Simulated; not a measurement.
Equilibrium volume of PaO by functional

Space group Fm-3m (No. 225). a = 4.923 Å, b = 4.923 Å, c = 4.923 Å, α = 90.00°, β = 90.00°, γ = 90.00°
```tsv
atom	site	symmetry	x	y	z
Pa	4b	m-3m	0.5000	0.0000	0.0000
O	4a	m-3m	0.0000	0.0000	0.0000
```

The runs use the primitive cell with vectors (0.000, 2.461, 2.461), (2.461, 0.000, 2.461), (2.461, 2.461, 0.000) Å, to which the k mesh refers.

The cell is COD entry 1537781, as deposited and not checked against the literature; nothing was relaxed.

Semilocal functionals without a Hubbard term describe localised f shells poorly; where the shell is localised, the real material differs.

Spin–orbit coupling is left out, though it moves levels of the heavy atoms by tenths of an eV or more.

All-electron LAPW, scalar-relativistic.

Sampling and basis: a Γ-centred 11×11×11 k mesh, Fermi–Dirac smearing of 0.01 eV, basis error target 0.25 meV/atom, no spin polarisation.

With PBE, a Birch–Murnaghan fit over five volumes gives V0 = 15.01 Å³/atom, B0 = 194.9 GPa and B0′ = 4.40. At the listed cell (14.91 Å³/atom) the functionals give these pressures:

```tsv
functional	P (GPa)
PBE	1.35
LDA	-9.90
PBEsol	-6.20
r²SCAN	0.02
```

(1) Taking the stiffness at this cell, B = B0 + B0′P = 200.8 GPa, to hold for all functionals, estimate each one's zero-pressure volume for this shape.

(2) A second PBEsol run at V/V(cell) = 0.96 gives 2.61 GPa. Use both PBEsol points to improve its estimate.

(3) A second r²SCAN run at V/V(cell) = 0.96 gives 9.21 GPa. Use both r²SCAN points to improve its estimate.

Results:

(1) Murnaghan's form from the cell, V0 = V (1 − B0′P/B)^(−1/B0′), gives LDA 14.26, PBEsol 14.48, r²SCAN 14.91 Å³/atom, against 15.01 for PBE; in length, LDA -1.7 %, PBEsol -1.2 %, r²SCAN -0.2 % from PBE. Each functional's own stiffness differs, by 20 to 30 % at times, and the shifts of volume are uncertain by as much.

(2) The mean modulus over that step is −ΔP/Δln V = 216 GPa. A Murnaghan curve with the same B0′ through both points has B0 = 224 GPa and V0 = 14.48 Å³/atom, which confirms the first estimate of 14.48.

(3) The mean modulus over that step is −ΔP/Δln V = 225 GPa. A Murnaghan curve with the same B0′ through both points has B0 = 206 GPa and V0 = 14.91 Å³/atom, which confirms the first estimate of 14.91.

Run times: 10 timed runs behind this (inputs of 2 atoms) took 33 s to 2.1 min of wall time each (median 46 s), on one thread (processor not recorded). The program was a development build.
